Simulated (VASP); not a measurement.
A run of VASP 6.6.1 is set up as follows.

The input INCAR:

```
SYSTEM = VSe2
ALGO = Normal
AMIX = 0.2
AMIX_MAG = 0.8
BMIX = 1E-4
BMIX_MAG = 1E-4
EDIFF = 1E-6
EDIFFG = -0.01
ENCUT = 600
GGA = PE
IBRION = 2
ISIF = 3
ISMEAR = 0
ISPIN = 2
IVDW = 12
KPAR = 4
LASPH = .TRUE.
LATTICE_CONSTRAINTS = .TRUE. .TRUE. .FALSE.
LCHARG = .FALSE.
LMAXMIX = 4
LORBIT = 11
LREAL = .FALSE.
LWAVE = .FALSE.
MAGMOM = 0 0 0 0 2 2
NELM = 150
NSW = 90
PREC = Accurate
SIGMA = 0.03
```

File KPOINTS:

```
k-points
0
G
  12 12 1
  0 0 0
```

Contents of POSCAR:

```
VSe2
1.0
    3.3550000000      0.0000000000      0.0000000000
   -1.6775000000      2.9055152300      0.0000000000
    0.0000000000      0.0000000000     27.2010000000
Se V
4 2
Direct
    0.6666666700      0.3333333300      0.3308701900
    0.3333333300      0.6666666700      0.4436234000
    0.6666666700      0.3333333300      0.5563766000
    0.3333333300      0.6666666700      0.6691298100
    0.0000000000      0.0000000000      0.3872467900
    0.0000000000      0.0000000000      0.6127532100
```

Potentials or basis: VASP PAW PBE potentials, release 64 (Se, V_sv).

The run is started by

```sh
$ cat potpaw_PBE.64/Se/POTCAR potpaw_PBE.64/V_sv/POTCAR > POTCAR
$ mpirun -np 4 vasp_std > vasp.out
```

**Question.** Estimate the relaxed volume.

**Answer.** 42.63 Å³/atom.

**Question.** Predict the site moments.

**Answer.** Se -0.03; V +0.50 μB.

**Question.** Predict the space group after relaxing (to 0.05 Å).

**Answer.** P-3m1 (No. 164).

Forces on the atoms (eV/Å):
```
Se   0.000  0.000  0.001
Se   0.000  0.000 -0.004
Se   0.000  0.000  0.004
Se   0.000  0.000 -0.001
V    0.000  0.000  0.005
V    0.000  0.000 -0.005
```

Run time: the PBE+D3(BJ) cell relaxation behind this (6 atoms in its input) took 42 min of wall time on 4 MPI ranks of AMD EPYC 7R13 (Zen 3). The host was shared, so the time is rough.
